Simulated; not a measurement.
## MnIr under changes of volume

One of the cells (13.535 Å³/atom); the others are scaled copies at fixed shape and fractional positions:

```xyz
2
Lattice="2.7259 0.0000 0.0000 0.0000 2.7259 0.0000 0.0000 0.0000 3.6430" Properties=species:S:1:pos:R:3 pbc="T T T"
Ir    0.0000    0.0000    0.0000
Mn    1.3629    1.3629    1.8215
```

* Program: an electronic-structure code
* Functional: PBE0
* Potentials or basis: built-in PAW
* Cutoff: 420 eV (not typed: the program's choice for these potentials)
* k mesh: 6 × 6 × 4
* Occupations: fermi-dirac, width 0.05 eV
* Spin: collinear spin, ferromagnetic start
* Starting moments: [0.6, 4.0] μB

```tsv
volume (Å³/atom)	energy over the lowest point (meV/atom)	pressure (GPa)	moment (μB per cell)
12.723	?	?	?
12.993	110.21	25.1	3.64
13.264	73.13	18.7	3.64
13.535	46.51	12.9	3.64
13.805	25.25	8.9	3.75
14.076	14.29	4.3	3.75
14.347	0.00	1.5	3.89
```

Question: What does the run at 12.723 Å³/atom give?

Answer: Energy over the lowest point 665.20 meV/atom; pressure 9.9 GPa; moment 1.83 μB per cell.

The energies don't lie on one smooth curve, so no fit is given. The run at 12.723 Å³/atom lies farthest off; its moment of 1.83 μB against 3.64 to 3.89 μB shows that it ended in another magnetic state.

Energies are extrapolated to zero smearing.

Caveats: all runs use coarse meshes; the magnetic or orbital state may not be the lowest; the PAW data sets come from PBE, with cores solved anew for the run's functional, which leaves a small shift of forces and pressure; the thresholds are loose for stress; the starting moments weren't kept (some runs).

Cost: 7 timed runs behind this (PBE0 single point; inputs of 2 atoms) took 1.8 to 3.8 min of wall time each (median 2.4 min), on 2 threads of AMD EPYC (Zen 3). Launch command: `dft run input.yaml --threads 2 --pin off --max-ram 5632MiB --backend cpu --events-out ev --progress --plain --runs-dir out`. The hosts were shared, so the times are rough. The program was a development build.
